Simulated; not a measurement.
# ZrO2: element swaps in one structure, part 4 of 4

What happens to the structure of ZrO2 under Zr → Pb; Zr → Sn? Each swap replaces an element on all its sites; cell and atoms are relaxed again.

DFT r2SCAN, scalar-relativistic, plane waves, PAW. Earlier steps stand in the parts before.

## Step 10: Relaxing cell and atoms (SnO2)

The input, input.yaml:

```yaml
crystal:
  lattice:
    - [0.0, 2.5324160762, 2.5324160762]
    - [2.5324160762, 0.0, 2.5324160762]
    - [2.5324160762, 2.5324160762, 0.0]
  atoms:
    - { symbol: Sn, position: [0.0, 0.0, 0.0] }
    - { symbol: O, position: [0.25, 0.25, 0.25] }
    - { symbol: O, position: [0.75, 0.75, 0.75] }
basis:
  ecutwfc: 500
kpoints:
  mp_grid: { grid: [10, 10, 10] }
hamiltonian:
  xc: r2scan
scf:
  occupations: { method: gaussian, width: 0.02 }
output:
  forces: true
  stress: true
  eigenvalues: true
relax:
  adjacent_minimum: "off"
  f_tol: 0.01
  max_steps: 60
  cell: { stress_tol: 0.1 }
```

Run with:

```bash
$ dft run input.yaml --threads 1 --pin off --max-ram 2560MiB --backend cpu --events-out ev --progress --plain --runs-dir out
```

Log, cut to the lines that bear on the results:

```text
Warning: RAYON_NUM_THREADS=1 ignored (pool sized by the plan → 1); use --threads N
[...]
Pseudopotentials: kind: paw
Pseudopotential: Sn, paw, valence charge 14, recommended cutoff 500 eV (meta_gga), Sn.paw
Pseudopotential: O, paw, valence charge 6, recommended cutoff 500 eV (meta_gga), O.paw
Functional definition: r2SCAN
[...]
Crystal: 3 atoms, lattice volume = 32.481 Å³
[...]
  cell:  # Å, volume = 32.5267 Å³
    - [-3.8215290246716924e-35, 2.5335925350810906, 2.5335925350810906]
    - [2.5335925350810906, -1.0190744065791179e-34, 2.5335925350810906]
    - [2.5335925350810906, 2.5335925350810906, -8.916901057567282e-35]
  atoms:
    - { symbol: Sn, position: [-6.469623690503008e-35, 5.307732088943284e-35, 3.9874007235345073e-35] }
    - { symbol: O, position: [0.25, 0.25, 0.25] }
    - { symbol: O, position: [0.75, 0.75, 0.75] }
```

Run time: 7.5 s. Hardware: 1 thread of Oxide Virtual Turin-like (Zen 5), shared host; peak memory 0.45 GiB.

Step by step:

```
step  E - E(step 1) (eV/cell)  largest force component (eV/Å)  pressure (GPa)  volume (Å³)
   1                   0.0000                          0.0000            0.31        32.48
   2                   0.0000                          0.0000           -0.01        32.53
   3                  -0.0001                          0.0000           -0.01        32.53
```

Step 1 is the start. Step 3 repeats the geometry before it on a plane-wave basis chosen anew for that cell, so its energy need not be comparable with the rows above.

Lengths and angles in the start's conventional setting:

|  | before | after | change |
| --- | --- | --- | --- |
| a (Å) | 5.065 | 5.067 | 0.0 % |
| b (Å) | 5.065 | 5.067 | 0.0 % |
| c (Å) | 5.065 | 5.067 | 0.0 % |
| volume (Å³/atom) | 10.83 | 10.84 | +0.1 % |
| shortest distance (Å) | 2.193 | 2.194 | 0.0 % |
| space group (0.01 Å) | Fm-3m | Fm-3m | same |

The run keeps the 48 symmetry operations of the start, so it could not have lowered the symmetry.

## Step 11: Seeking the band edges (SnO2)

The input, input.yaml:

```yaml
crystal:
  lattice:
    - [0.0, 2.5335925351, 2.5335925351]
    - [2.5335925351, 0.0, 2.5335925351]
    - [2.5335925351, 2.5335925351, 0.0]
  atoms:
    - { symbol: Sn, position: [0.0, 0.0, 0.0] }
    - { symbol: O, position: [0.25, 0.25, 0.25] }
    - { symbol: O, position: [0.75, 0.75, 0.75] }
basis:
  ecutwfc: 500
kpoints:
  mp_grid: { grid: [10, 10, 10] }
  band_path: { path: [VBM, CBM], npoints: 2 }
hamiltonian:
  xc: r2scan
scf:
  occupations: { method: gaussian, width: 0.02 }
output:
  forces: true
  stress: true
  eigenvalues: true
checkpoint:
  read: start.run
  write: ck
  compress: false
  write_wavefunctions: false
  write_every: 100000
```

Run with:

```bash
$ dft run input.yaml --threads 1 --pin off --max-ram 2560MiB --backend cpu --events-out ev --progress --plain --runs-dir out
```

Log, cut to the lines that bear on the results:

```text
[...]
SCF converged after 2 iterations
Free energy (F): -7175.372391 eV
[...]
E sigma→0 (E₀):  -7175.372391 eV
Fermi energy:    11.844703 eV
[...]
--- Forces (eV/Å), atoms counted from 1 ---
  atom   1  Sn     0.00000000    -0.00000000     0.00000000
  atom   2  O     -0.00000000     0.00000000    -0.00000000
  atom   3  O      0.00000000    -0.00000000     0.00000000
[...]
--- Stress (GPa, compression-positive) ---
       -0.008204       0.000000       0.000000
       -0.000000      -0.008204       0.000000
       -0.000000      -0.000000      -0.008204
  P = ⅓ Tr σ = -0.0082 GPa (-0.082 kbar)
--- Band table (eV; the first three rows and the last of 47) ---
  k-point 0: bands = ["-9.7668", "-9.7668", "-9.7668", "-9.6113", "-9.6113", "-9.2550", "-5.3849", "8.4037", "8.4037", "8.4037", "9.9993", "9.9993", "9.9993", "12.2663", "19.3229", "19.3229", "19.3229"]
[...]
```

It took 4.6 s on 1 thread of Oxide Virtual Turin-like (Zen 5), shared host; peak memory 0.45 GiB.

bands.tsv puts the valence top at k = (0.250, -0.500, -0.250) and the conduction bottom at (0.000, 0.000, 0.000) (fractions of the reciprocal vectors), 0.837 eV apart.

## Step 12: Side by side

| swap | formula | volume (Å³/atom) | a (Å) | b (Å) | c (Å) | gap (eV) | space group | ΔH_f (eV/atom) |
| --- | --- | --- | --- | --- | --- | --- | --- | --- |
| none | ZrO2 | 10.98 | 3.599 | 3.599 | 3.599 | 3.89 i | Fm-3m (225) | -3.690 |
| Zr → Pb | PbO2 | 12.54 | 3.761 | 3.761 | 3.761 | metal | Fm-3m (225) | -0.845 |
| Zr → Sn | SnO2 | 10.84 | 3.583 | 3.583 | 3.583 | 0.84 i | Fm-3m (225) | -1.589 |

Lengths are those of the computed cell. Gaps are Kohn-Sham gaps over the whole zone (d direct, i indirect). Formation energies count from the elements' standard states in the same functional (gases as molecules), at zero temperature and without zero-point motion.

## Step 13: Summary of results

The summary covers parts 1 to 4.

| quantity | value |
| --- | --- |
| Zr → Pb (PbO2) | 12.54 Å³/atom, gap none (metal), ΔH_f -0.84 eV/atom |
| Zr → Sn (SnO2) | 10.84 Å³/atom, gap 0.84 eV, ΔH_f -1.59 eV/atom |

Per atom and against the relaxed parent, PbO2 is the largest of the new crystals (+14.1 %) and SnO2 the smallest (-1.3 %). The start has a gap, but PbO2 comes out metallic. ZrO2 has the lowest formation energy in this structure (-3.69 eV/atom). A negative value alone does not show stability: other structures and competing compounds were not computed. Spin-orbit coupling is left out, which matters for the bands of Pb.
